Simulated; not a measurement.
The system is YSi.

```
CELL_PARAMETERS angstrom
2.14330 -5.28377 0.00000
2.14330 5.28377 0.00000
0.00000 0.00000 3.83365
ATOMIC_POSITIONS crystal
Y 0.85937 0.14063 0.25000
Y 0.14063 0.85937 0.75000
Si 0.57552 0.42448 0.25000
Si 0.42448 0.57552 0.75000
```

The cell is a database's computed one.

Base run:

```yaml
Program: an electronic-structure code
Functional: revPBE
Potentials_or_basis: built-in PAW
Cutoff: "420 eV (not typed: the program's choice for these potentials)"
k_mesh: 7 × 7 × 7
Occupations: fermi-dirac, width 0.05 eV
Spin: no spin polarisation
```

Its results: band gap on the k mesh none (metal or under the smearing width); pressure 1.4 GPa; largest force 0.047 eV/Å.

Q: After a change of settings the same cell gave: band gap on the k mesh none (metal or under the smearing width); pressure 1.9 GPa; largest force 0.046 eV/Å. Which change was it?
A. functional from revPBE to RPBE
B. functional from revPBE to PBEsol
C. functional from revPBE to BLYP

A: A.

Caveats: the PAW data sets come from PBE, with cores solved anew for the run's functional, which leaves a small shift of forces and pressure.

Runs at the PBE level aren't shown here.

Wall times with 4 atoms in the input: PBEsol band structure, 4.7 s; RPBE band structure, 4.8 s; BLYP band structure, 4.9 s; revPBE band structure, 6 s. They ran on 2 threads of Intel Xeon Platinum 8488C (Sapphire Rapids). Each time covers all that its run computed. The hosts were shared, so the times are rough. The program was a development build.
